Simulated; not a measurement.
# ZnCl₂: do energies and stresses tell the same story?

All numbers below come from DFT PBE+D3(BJ), scalar-relativistic, plane waves, PAW.

Settings: cutoff 420 eV, Γ-centred mesh 9×9×9 on the computed 3-atom cell, Gaussian smearing of 0.02 eV; no spin polarisation.

Relaxed cell: R-3m, a = 3.557 Å, b = 3.557 Å, c = 17.567 Å, α = 90.00°, β = 90.00°, γ = 120.00°, 3 atoms in the primitive cell. Whether it is the stable form of this composition wasn't checked.

Energies at zero smearing and pressures from the stress tensor, at volumes with shape and atoms relaxed:
| V (Å³/atom) | E − E(first) (meV/atom) | P (GPa) |
| --- | --- | --- |
| 18.819 | 0.00 | 4.616 |
| 19.461 | -15.02 | 2.955 |
| 20.102 | -24.15 | 1.671 |
| 20.744 | -28.78 | 0.717 |
| 21.385 | -30.10 | -0.007 |
| 22.027 | -29.08 | -0.475 |
| 22.668 | -26.55 | -0.765 |
| 23.524 | -21.92 | -0.969 |

Task: Check P = −dE/dV between neighbouring volumes, and get the bulk modulus from the pressures alone.

Result: With 1 eV/Å³ = 160.2 GPa:
```tsv
middle V (Å³/atom)	−ΔE/ΔV (GPa)	mean P (GPa)
19.140	3.752	3.785
19.781	2.279	2.313
20.423	1.157	1.194
21.064	0.330	0.355
21.706	-0.255	-0.241
22.348	-0.632	-0.620
23.096	-0.868	-0.867
```

The two differ by 0.037 GPa at most. The mean of two end pressures misses the average over a step by about ΔV² P″/12, up to 0.031 GPa here; with that taken off 0.016 GPa remains. Around V = 21.385 Å³/atom, the two neighbours give B = −V ΔP/ΔV = 21.385 × 1.192 / 1.283 = 19.9 GPa, against B0 = 18.8 GPa from the Birch–Murnaghan fit of the energies, which describes these points poorly (B0' = 11.5).

Cost: 9 runs of about 4.2 core-minutes in all, on Arm Neoverse V1 (shared hosts).